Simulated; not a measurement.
Runs of the program on MgCd3. It takes space group Fm-3m (No. 225, cubic). Conventional cell: a = 7.081 Å, b = 7.081 Å, c = 7.081 Å, α = 90.00°, β = 90.00°, γ = 90.00°. Around Cd (site symmetry -43m) lie 4 Cd at 3.07 Å and 4 Mg at 3.07 Å. Cd (site symmetry m-3m) is surrounded by 8 Cd at 3.07 Å. Mg (site symmetry m-3m) is surrounded by 8 Cd at 3.07 Å. The cell comes from a database or a generator and needn't be the stable form of this composition.

```tsv
task	level	potentials or basis	spin	cell	k mesh	cutoff (eV)	smearing	driver	other keys	gap on the mesh (eV)	pressure (GPa)
density of states	r2SCAN0	built-in PAW	collinear, program default start	as given	5 × 5 × 5	500	gaussian 0.02 eV	chain	magnetization = spin_polarized True	none	(a)
projected density of states	HSE06+D4	built-in PAW	off	volume scaled by 0.8	5 × 5 × 5	420	gaussian 0.02 eV	chain	-	none	14.5
relaxation of cell and atoms	LDA	PseudoDojo standard	off	relaxed	7 × 7 × 7	1388	gaussian 0.15 eV	chain	-	-	0.0
single point	LDA	built-in PAW	SOC, no magnetisation	as given	7 × 7 × 7	420	fermi-dirac 0.1 eV	-	-	none	-5.2
single point	LDA	built-in PAW	SOC, no magnetisation	as given	7 × 7 × 7	420	fermi-dirac 0.1 eV	calculator	-	-	-5.2
```

Task: Fill in the values left out.

Result: (a) -1.6.

Caveats: the PAW data sets were made with another functional, which shifts forces and pressure a little (some runs); the thresholds are loose for stress (some runs); pairwise dispersion overbinds metals, which lowers pressure and volume (some runs); the PAW data sets come from PBE, with cores solved anew for the run's functional, which leaves a small shift of forces and pressure (some runs).

A k mesh can miss the band edges, and rows without SOC leave out spin-orbit coupling on Cd.

A gap of «none» marks a metal or a gap under the smearing width.

Runs at the PBE level aren't shown here.

Cost: 5 timed runs behind this (inputs of 4 atoms) took 14 to 75 s of wall time each (median 31 s), on 2 threads of Arm Neoverse V1. Among them: LDA single point with spin-orbit coupling (2 runs), 14 to 19 s each; LDA cell relaxation, 45 s. Each time covers all that its run computed. The hosts were shared, so the times are rough. The program was a development build.
